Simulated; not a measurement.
# In2O3: moving one atom along a line

Aim: for In2O3, map the energy as atom 1 (In) is pushed off its site.

Method: DFT r2SCAN, scalar-relativistic, plane waves, PAW.

## 1. The starting structure

It takes space group R-3c (No. 167, trigonal). The conventional cell has a = 5.508 Å, b = 5.508 Å, c = 14.560 Å, α = 90.00°, β = 90.00°, γ = 120.00°. In (site symmetry 3) is surrounded by 6 O at 2.13 to 2.26 Å. Around O (site symmetry 2) lie 4 In at 2.13 to 2.26 Å.

Structure file:

```xyz
10
Lattice="2.7539 1.5900 4.8534 -2.7539 1.5900 4.8534 0.0000 -3.1800 4.8534" Properties=species:S:1:pos:R:3 pbc="T T T"
In    0.0000    0.0000    5.1990
In    0.0000    0.0000    2.0811
In    0.0000    0.0000    9.3612
In    0.0000    0.0000   12.4792
O    -1.1204    1.5900    8.4935
O    -0.8167   -1.7653    8.4935
O     1.9372    0.1753    8.4935
O     1.1204   -1.5900    6.0668
O     0.8167    1.7653    6.0668
O    -1.9372   -0.1753    6.0668
```

This cell was relaxed beforehand with the same method: volume 12.75 Å³/atom, gap on the mesh 1.80 eV.

## 2. The reference cell

The reference gives a free energy of -25861.4693 eV, pressure 0.01 GPa, largest force 0.002 eV/Å and gap on the mesh 1.80 eV. It was computed beforehand with the settings of the runs below.

## 3. Next: moving one atom along a line

Atom 1 (In) is moved by x along the Cartesian unit vector (0.000, 0.000, -1.000); the cell and all other atoms stay fixed. Forces below are components along that vector, summed over the moved atoms. In a periodic cell its images move with it.

## 4. Point x = -0.200 Å

File input.yaml:

```yaml
crystal:
  lattice:
    - [2.7539365881, 1.5899860304, 4.8534198897]
    - [-2.7539365881, 1.5899860304, 4.8534198897]
    - [0.0, -3.1799720609, 4.8534198897]
  atoms:
    - { symbol: In, position: [0.3708064246, 0.3708064246, 0.3708064246] }
    - { symbol: In, position: [0.1429295942, 0.1429295942, 0.1429295942] }
    - { symbol: In, position: [0.6429295942, 0.6429295942, 0.6429295942] }
    - { symbol: In, position: [0.8570704058, 0.8570704058, 0.8570704058] }
    - { symbol: O, position: [0.5465740405, 0.9534259595, 0.25] }
    - { symbol: O, position: [0.25, 0.5465740405, 0.9534259595] }
    - { symbol: O, position: [0.9534259595, 0.25, 0.5465740405] }
    - { symbol: O, position: [0.4534259595, 0.0465740405, 0.75] }
    - { symbol: O, position: [0.75, 0.4534259595, 0.0465740405] }
    - { symbol: O, position: [0.0465740405, 0.75, 0.4534259595] }
basis:
  ecutwfc: 500
kpoints:
  mp_grid: { grid: [6, 6, 6] }
hamiltonian:
  xc: r2scan
scf:
  occupations: { method: gaussian, width: 0.05 }
output:
  forces: true
  stress: true
  eigenvalues: true
```

The run is started by

```console
$ dft run input.yaml --threads 2 --pin off --max-ram 5120MiB --backend cpu --events-out ev --progress --plain --runs-dir out
```

## 5. At x = 0.150 Å

Edit input.yaml of step 4 so:

```diff
@@ -6,3 +6,3 @@
   atoms:
-    - { symbol: In, position: [0.3708064246, 0.3708064246, 0.3708064246] }
+    - { symbol: In, position: [0.3467683917, 0.3467683917, 0.3467683917] }
     - { symbol: In, position: [0.1429295942, 0.1429295942, 0.1429295942] }
```

## 6. At x = -0.100 Å

Edit input.yaml of step 5 so:

```diff
@@ -6,3 +6,3 @@
   atoms:
-    - { symbol: In, position: [0.3467683917, 0.3467683917, 0.3467683917] }
+    - { symbol: In, position: [0.3639384152, 0.3639384152, 0.3639384152] }
     - { symbol: In, position: [0.1429295942, 0.1429295942, 0.1429295942] }
```

## 7. x = 0.050 Å

Edit input.yaml of step 6 so:

```diff
@@ -6,3 +6,3 @@
   atoms:
-    - { symbol: In, position: [0.3639384152, 0.3639384152, 0.3639384152] }
+    - { symbol: In, position: [0.3536364011, 0.3536364011, 0.3536364011] }
     - { symbol: In, position: [0.1429295942, 0.1429295942, 0.1429295942] }
```

## 8. Point x = 0.200 Å

Edit input.yaml of step 7 so:

```diff
@@ -6,3 +6,3 @@
   atoms:
-    - { symbol: In, position: [0.3536364011, 0.3536364011, 0.3536364011] }
+    - { symbol: In, position: [0.343334387, 0.343334387, 0.343334387] }
     - { symbol: In, position: [0.1429295942, 0.1429295942, 0.1429295942] }
```

## 9. x = -0.150 Å

Edit input.yaml of step 8 so:

```diff
@@ -6,3 +6,3 @@
   atoms:
-    - { symbol: In, position: [0.343334387, 0.343334387, 0.343334387] }
+    - { symbol: In, position: [0.3673724199, 0.3673724199, 0.3673724199] }
     - { symbol: In, position: [0.1429295942, 0.1429295942, 0.1429295942] }
```

## 10. Point x = 0.100 Å

Edit input.yaml of step 9 so:

```diff
@@ -6,3 +6,3 @@
   atoms:
-    - { symbol: In, position: [0.3673724199, 0.3673724199, 0.3673724199] }
+    - { symbol: In, position: [0.3502023964, 0.3502023964, 0.3502023964] }
     - { symbol: In, position: [0.1429295942, 0.1429295942, 0.1429295942] }
```

## 11. Point x = -0.050 Å

Edit input.yaml of step 10 so:

```diff
@@ -6,3 +6,3 @@
   atoms:
-    - { symbol: In, position: [0.3502023964, 0.3502023964, 0.3502023964] }
+    - { symbol: In, position: [0.3605044105, 0.3605044105, 0.3605044105] }
     - { symbol: In, position: [0.1429295942, 0.1429295942, 0.1429295942] }
```

## 12. x = 0.175 Å

Edit input.yaml of step 11 so:

```diff
@@ -6,3 +6,3 @@
   atoms:
-    - { symbol: In, position: [0.3605044105, 0.3605044105, 0.3605044105] }
+    - { symbol: In, position: [0.3450513894, 0.3450513894, 0.3450513894] }
     - { symbol: In, position: [0.1429295942, 0.1429295942, 0.1429295942] }
```

(Steps that only read results are left out.)

What does the calculation give?

**Answer**, as computed:

| quantity | value |
| --- | --- |
| force constant along x, over ±0.050 Å | 13.09 eV/Å² |

In words: Near the site the force constant is 13.09 eV/Å²; for the mass of In against a rigid frame that is a vibration of about 176 cm⁻¹. No sampled point lies below the undisturbed cell. The well is lopsided: x = 0.200 Å costs 302 meV against 223 meV on the other side. The gap on the mesh stays between 1.66 and 1.81 eV.

Wall-clock times with 10 atoms in the input, where recorded: r2SCAN single point (10 runs), 12 to 20 s each; r2SCAN cell relaxation, 54 s. They ran on 2 threads of Intel Xeon Platinum 8488C (Sapphire Rapids). The times give a sense of scale, and aren't a controlled comparison. The hosts were shared, and the program was a development build.
